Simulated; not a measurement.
Born–Oppenheimer molecular dynamics of a 20-atom AlSiTe₃ cell at 30.32 Å³/atom, computed with an electronic-structure code: Langevin thermostat at 2200 K, 77 steps of 3.0 fs, friction 0.03 1/fs. The run is short and the cell small, so it isn't an equilibrium average.

```yaml
crystal:
  lattice:
    - [8.410684, -0.273034, -0.032403]
    - [-0.273034, 8.357401, -0.08115]
    - [-0.032403, -0.08115, 8.635795]
  atoms:
    - { symbol: Al, position: [0.0572160747, 0.7671582097, 0.015425871] }
    - { symbol: Al, position: [0.2906877543, 0.8372080049, 0.4073974092] }
    - { symbol: Al, position: [0.6917251002, 0.1559782162, 0.080464926] }
    - { symbol: Al, position: [0.5530420963, 0.5265457641, 0.655960101] }
    - { symbol: Si, position: [0.6290691844, 0.1467858172, 0.4237015621] }
    - { symbol: Si, position: [0.3686373487, 0.7441310863, 0.8850285505] }
    - { symbol: Si, position: [0.3940611727, 0.2812537236, 0.5869235952] }
    - { symbol: Si, position: [0.9311646198, 0.9694384331, 0.731393689] }
    - { symbol: Te, position: [0.4980547526, 0.1480595219, 0.8692630471] }
    - { symbol: Te, position: [0.9789826515, 0.1126581546, 0.9904064336] }
    - { symbol: Te, position: [0.3749243521, 0.0520590401, 0.2320286115] }
    - { symbol: Te, position: [0.2098290427, 0.8503585172, 0.674803519] }
    - { symbol: Te, position: [0.0072790728, 0.8150991631, 0.3164127396] }
    - { symbol: Te, position: [0.2663749754, 0.4577336195, 0.9240694463] }
    - { symbol: Te, position: [0.7853260221, 0.3921735263, 0.2728955336] }
    - { symbol: Te, position: [0.6673323448, 0.7133781788, 0.0297992493] }
    - { symbol: Te, position: [0.3870920272, 0.5243114054, 0.3512622485] }
    - { symbol: Te, position: [0.0707367917, 0.1860013588, 0.5012415765] }
    - { symbol: Te, position: [0.7008799738, 0.8167388974, 0.5737159077] }
    - { symbol: Te, position: [0.8281886609, 0.478561115, 0.7718348251] }
  symmetry: { detect: false }
basis:
  ecutwfc: 420
  xc_grid: 1
kpoints:
  mp_grid: { grid: [1, 1, 1], shift: [0.25, 0.25, 0.25] }
hamiltonian:
  xc: pbe
  dispersion: d3bj
scf:
  occupations: { method: fermi_dirac, width: 0.1896 }
  lower_state_search: "off"
  convergence: { dr2_threshold: 1.0e-05 }
output:
  forces: true
  stress: true
md:
  timestep: 3.0
  n_steps: 77
  ensemble: nvt_langevin
  friction: 0.03
  temperature: 2200.0
  initial_velocities: maxwell_boltzmann
  seed: 15495
```

```bash
dft run input.yaml --threads 2 --pin off --max-ram 5120MiB --backend cpu --events-out ev --progress --plain --runs-dir out
```

The calculation used an electronic-structure code, DFT PBE+D3(BJ), scalar-relativistic, plane waves, PAW.

6 frames, positions in Å (not wrapped into the cell) and forces in eV/Å:

```xyz
20
Lattice="8.411 -0.273 -0.032 -0.273 8.357 -0.081 -0.032 -0.081 8.636" Properties=species:S:1:pos:R:3:forces:R:3 pbc="T T T" time_fs=0.0 temperature_K=2090 free_energy_over_first_frame_eV=0.000
Al    0.271    6.395    0.069    0.010    0.080   -0.150
Al    2.203    6.884    3.441    1.180   -2.110   -0.950
Al    5.773    1.108    0.660    0.560    0.000    0.920
Al    4.486    4.196    5.604   -0.380    0.710    0.100
Si    5.237    1.021    3.627   -0.560    0.170    0.450
Si    2.869    6.047    7.571    1.060   -0.160    1.490
Si    3.219    2.195    5.033   -0.320   -0.410   -0.360
Si    7.543    7.788    6.207    0.260    0.530   -0.830
Te    4.120    1.031    7.479   -1.040    0.060   -1.110
Te    8.171    0.594    8.512    0.760   -0.250   -0.200
Te    3.132    0.314    1.987    0.980    0.780   -0.820
Te    1.511    6.995    5.752   -0.800    0.190    1.480
Te   -0.172    6.784    2.666   -1.060   -0.660   -0.890
Te    2.085    3.678    7.934   -0.250   -0.490   -0.080
Te    6.489    3.041    2.299    0.060    0.070    0.020
Te    5.417    5.777    0.178   -0.100    0.010   -0.390
Te    3.101    4.248    2.978   -0.120    0.530    0.500
Te    0.528    1.494    4.311   -0.220    0.510    0.690
Te    5.653    6.588    4.866   -0.700    0.550   -0.220
Te    6.810    3.711    6.600    0.680   -0.120    0.370
20
Lattice="8.411 -0.273 -0.032 -0.273 8.357 -0.081 -0.032 -0.081 8.636" Properties=species:S:1:pos:R:3:forces:R:3 pbc="T T T" time_fs=45.0 temperature_K=1955 free_energy_over_first_frame_eV=0.978
Al    0.322    6.155    0.187    0.360   -0.090   -0.550
Al    2.792    6.461    3.344   -1.730    5.960    0.680
Al    6.028    1.530    0.444   -1.950    0.510   -0.620
Al    4.586    4.567    5.635   -0.490   -1.140    1.850
Si    4.665    1.160    3.687    1.500    0.980    1.860
Si    2.831    5.881    7.826   -0.120    0.360   -0.050
Si    3.085    2.736    5.112   -0.170   -1.250    1.080
Si    7.521    8.503    5.780   -1.340   -1.870    2.560
Te    4.175    0.814    7.325   -0.100    0.300   -0.020
Te    8.208    0.763    8.447    2.110   -1.780   -0.910
Te    3.153    0.533    2.005   -1.100   -1.710   -1.380
Te    1.477    6.918    5.758    0.400   -0.430    0.430
Te   -0.084    6.655    2.684    0.600   -0.550   -0.130
Te    1.977    3.501    8.107   -0.270   -0.060   -0.030
Te    6.343    2.972    2.473    0.200    0.330    0.470
Te    5.326    5.638    0.007   -0.220    0.230   -0.380
Te    3.191    4.289    3.130    0.400   -4.480   -2.090
Te    0.428    1.622    4.301    1.290    2.170   -2.060
Te    5.617    6.546    4.761    0.340    2.460   -1.250
Te    6.858    3.631    6.704    0.310    0.060    0.540
20
Lattice="8.411 -0.273 -0.032 -0.273 8.357 -0.081 -0.032 -0.081 8.636" Properties=species:S:1:pos:R:3:forces:R:3 pbc="T T T" time_fs=93.0 temperature_K=2316 free_energy_over_first_frame_eV=-1.032
Al    0.895    5.969    0.243   -0.480    0.040    0.180
Al    3.280    7.116    3.756   -1.930    0.220   -0.530
Al    5.814    1.753    0.302    1.080    0.540   -0.210
Al    4.391    4.698    6.126    0.720    0.000   -0.820
Si    4.525    1.238    3.548   -0.250    0.480    0.780
Si    2.984    5.611    7.874    0.300    0.950   -0.510
Si    2.900    2.770    5.346   -0.080   -0.630   -0.170
Si    7.021    8.771    5.834   -0.410    0.560    0.440
Te    4.267    0.717    7.227   -0.630   -0.270   -0.700
Te    8.281    0.689    8.439   -0.210   -1.220   -0.690
Te    2.980    0.516    1.708    0.030   -1.170    0.230
Te    1.473    6.938    5.762    0.280   -0.380    0.200
Te   -0.072    6.570    2.526    0.370   -0.570    0.000
Te    1.837    3.303    8.175   -0.420    0.190    0.350
Te    6.270    2.953    2.554    0.790    0.440   -0.050
Te    5.474    5.610   -0.071    0.150    0.890    0.510
Te    3.383    4.030    3.087   -0.550    0.660   -0.120
Te    0.484    1.685    4.193    0.270    0.150    0.350
Te    5.589    6.585    4.375    1.240   -0.390    0.730
Te    6.795    3.434    6.723   -0.260   -0.460    0.030
20
Lattice="8.411 -0.273 -0.032 -0.273 8.357 -0.081 -0.032 -0.081 8.636" Properties=species:S:1:pos:R:3:forces:R:3 pbc="T T T" time_fs=138.0 temperature_K=1509 free_energy_over_first_frame_eV=0.521
Al    1.234    6.314    0.268   -1.970    0.400    0.090
Al    3.062    7.477    3.853    0.300   -0.770   -0.340
Al    6.033    1.772    0.331   -0.130   -0.130   -0.640
Al    4.729    4.536    6.099   -2.120    1.940   -0.930
Si    4.219    1.348    3.468    0.930    1.220   -0.050
Si    3.028    5.760    7.918    3.050   -1.100   -2.520
Si    3.332    2.544    5.452   -1.160    0.500   -0.090
Si    7.044    9.177    5.832   -2.210   -0.610    1.960
Te    4.255    0.748    6.984    0.390   -0.820    1.060
Te    8.410    0.570    8.276   -0.600   -1.050   -0.240
Te    2.994    0.495    1.458   -0.060   -0.810    0.110
Te    1.416    6.958    5.759    0.090   -0.620    0.640
Te   -0.011    6.553    2.250   -0.810   -0.320    1.880
Te    1.730    3.214    8.243    0.490    1.210   -0.110
Te    6.443    3.083    2.561    0.070   -0.340    0.060
Te    5.565    5.662   -0.163   -0.520    1.270    0.390
Te    3.516    3.994    2.954   -0.360    0.290   -0.270
Te    0.373    1.441    4.268    2.630    0.640   -2.200
Te    5.556    6.331    4.132   -0.830    0.220    0.690
Te    6.662    3.263    6.709    2.850   -1.140    0.510
20
Lattice="8.411 -0.273 -0.032 -0.273 8.357 -0.081 -0.032 -0.081 8.636" Properties=species:S:1:pos:R:3:forces:R:3 pbc="T T T" time_fs=186.0 temperature_K=1595 free_energy_over_first_frame_eV=-0.569
Al    1.378    6.396    0.016   -0.040    0.120   -0.470
Al    3.114    7.601    3.690   -0.260   -0.930    1.460
Al    5.980    1.554    0.217    1.110    0.380    0.320
Al    4.711    4.409    5.913    1.200    1.210   -0.440
Si    4.691    1.398    3.426   -0.640   -0.520    0.570
Si    3.189    5.419    7.362    0.040    0.470    0.290
Si    3.442    2.571    5.176   -1.470   -1.270    0.170
Si    6.694    8.997    5.679   -0.010   -0.540    0.350
Te    4.148    0.769    7.207   -0.610   -0.540    0.130
Te    8.496    0.472    8.210   -0.940   -0.490   -0.550
Te    2.904    0.334    1.561    0.060    0.070   -0.510
Te    1.337    6.738    5.769    0.740   -0.130   -0.430
Te    0.013    6.382    2.070   -0.500   -0.490    1.190
Te    1.665    3.450    8.203    0.000    0.420    0.090
Te    6.461    2.985    2.682    1.890   -0.250   -1.450
Te    5.659    5.705    0.096   -0.420    0.480   -0.400
Te    3.771    3.999    3.080   -1.390    0.580   -1.130
Te    0.307    1.336    4.095    0.900    0.230   -0.260
Te    5.491    6.395    3.958   -0.180    0.380    0.920
Te    6.850    3.079    6.668    0.510    0.850    0.170
20
Lattice="8.411 -0.273 -0.032 -0.273 8.357 -0.081 -0.032 -0.081 8.636" Properties=species:S:1:pos:R:3:forces:R:3 pbc="T T T" time_fs=231.0 temperature_K=1702 free_energy_over_first_frame_eV=-0.986
Al    1.090    6.582   -0.225    0.190   -0.550    0.840
Al    3.191    7.413    3.781   -0.910   -0.120    0.500
Al    6.338    1.742    0.211   -0.770    0.030   -0.230
Al    4.720    4.155    5.710   -0.590    0.920    0.200
Si    4.882    1.162    3.672   -0.410   -0.100    0.020
Si    3.329    5.374    7.386   -0.200   -0.080    0.110
Si    3.227    2.385    4.875   -0.570   -0.350    0.340
Si    6.936    8.599    5.722   -0.970    0.260    0.280
Te    4.090    0.708    7.166    0.520    0.210    0.810
Te    8.514    0.325    8.112   -0.130   -0.310   -0.180
Te    2.868    0.382    1.696    0.580   -0.410   -0.330
Te    1.366    6.626    5.754    0.550   -0.180   -0.890
Te   -0.069    6.225    2.176    0.120   -0.380    0.080
Te    1.498    3.503    8.133    0.590    1.000    0.080
Te    6.794    2.815    2.896   -0.190    0.130   -1.370
Te    5.619    5.560    0.238   -0.170    0.460   -0.460
Te    3.649    4.139    3.002   -0.860   -0.110   -0.800
Te    0.341    1.360    4.043    1.220   -0.090   -0.080
Te    5.438    6.241    3.963    1.070   -0.050    0.850
Te    6.899    3.141    6.642    0.900   -0.280    0.230
```

Over the second half the temperature averages 1716 K and the pressure (kinetic part included, positive in compression) 0.8 GPa. Mean square displacements at the end: Al 0.70 Å², Si 0.57 Å², Te 0.30 Å² (from the start of this run, the atoms' common shift taken off).

One k point is coarse for so small a cell, so forces and above all the pressure are rough.

It took 5 min on 2 threads of Arm Neoverse V2, with other jobs on the host, peak memory 0.82 GiB.